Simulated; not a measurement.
# K2PdC2: what symmetry allows forces and stress to be

```
CELL_PARAMETERS angstrom
5.20422 0.00000 0.00000
-2.60211 4.50699 0.00000
0.00000 0.00000 5.66201
ATOMIC_POSITIONS crystal
K 0.66667 0.33333 0.70304
K 0.33333 0.66667 0.28978
Pd 0.00000 0.00000 0.00936
C 0.00000 0.00000 0.62825
C 0.00000 0.00000 0.36957
```

These are results of DFT PBEsol, scalar-relativistic, plane waves, PAW, not measurements.

Cutoff 420 eV; k points 6×6×6 on the computed 5-atom cell (Γ-centred); Gaussian smearing, width 0.02 eV; no spin polarisation.

This distorted cell has space group P3m1, with 6 operations.

Task: Without a calculation: in which directions can each atom feel a force?

Result: A force must be left unchanged by every operation that keeps its atom in place, so it lies in the space that those operations leave fixed. Atoms that the group maps onto each other feel forces of one size.
```csv
atom,site symmetry,operations at the site,equivalent to atom,allowed force (Cartesian)
K1,3m.,6,1,"along (0.00, 0.00, 1.00)"
K2,3m.,6,2,"along (0.00, 0.00, 1.00)"
Pd3,3m.,6,3,"along (0.00, 0.00, 1.00)"
C4,3m.,6,4,"along (0.00, 0.00, 1.00)"
C5,3m.,6,5,"along (0.00, 0.00, 1.00)"
```

That leaves 5 independent force components of 15, tied by 1 condition that the forces sum to zero, so 4 remain. A relaxation in this cell that keeps the symmetry moves the atoms in these directions alone.

Task: And the stress tensor?

Result: It must be invariant under the point group, which leaves 2 independent components: yz, xz, xy vanish; xx = yy.

Task: Do the computed values obey this?

Result: Yes. Forces (eV/Å):
```
K1   0.000  0.000  0.138
K2   0.000  0.000 -0.105
Pd3  0.000  0.000 -0.452
C4   0.000  0.000 -6.307
C5   0.000  0.000  6.726
```

Stress (GPa, compression positive, xx yy zz yz xz xy): -1.25 -1.25 -23.43 0.00 0.00 0.00. The program imposes the same operations on density, forces and stress, so this confirms the analysis and is no independent test of the calculation.

Timing: the PBEsol single point behind this (5 atoms in its input) took 11 s of wall time on one thread (processor not recorded). The program was a development build.
